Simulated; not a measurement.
LaC2, 3 atoms in the cell. Symmetry: I4/mmm, No. 139, tetragonal system. The conventional cell has a = 3.934 Å, b = 3.934 Å, c = 6.572 Å, α = 90.00°, β = 90.00°, γ = 90.00°. La (site symmetry 4/mmm) has 10 C at 2.65 to 2.85 Å as nearest neighbours. C (site symmetry 4mm) is surrounded by 1 C at 1.27 Å. 

| Quantity | Value |
| --- | --- |
| Program | unnamed code |
| Task | relaxation of cell and atoms |
| Functional | PBEsol |
| Dispersion | D4 |
| Potentials or basis | built-in PAW |
| Cutoff | 420 eV (not typed: the program's choice for these potentials) |
| k mesh | 10 × 10 × 10 |
| Occupations | fermi-dirac, width 0.05 eV |
| Spin | no spin polarisation |

Potentials or basis: built-in PAW.

Run with:

```bash
$ dft run input.yaml --threads 2 --pin off --max-ram 5632MiB --backend cpu --events-out ev --progress --plain --runs-dir out
```

Hardware: 2 threads of Intel(R) Xeon(R) Platinum 8488C (Sapphire Rapids) (shared host).

Task: Estimate the wall time of this run.

Result: Wall time 15 s on 2 threads of Intel(R) Xeon(R) Platinum 8488C (Sapphire Rapids), with other jobs on the host, peak memory 0.46 GiB. Counts: scf iterations 42, plane waves 967, k points 102, bands 14, ion steps 8.
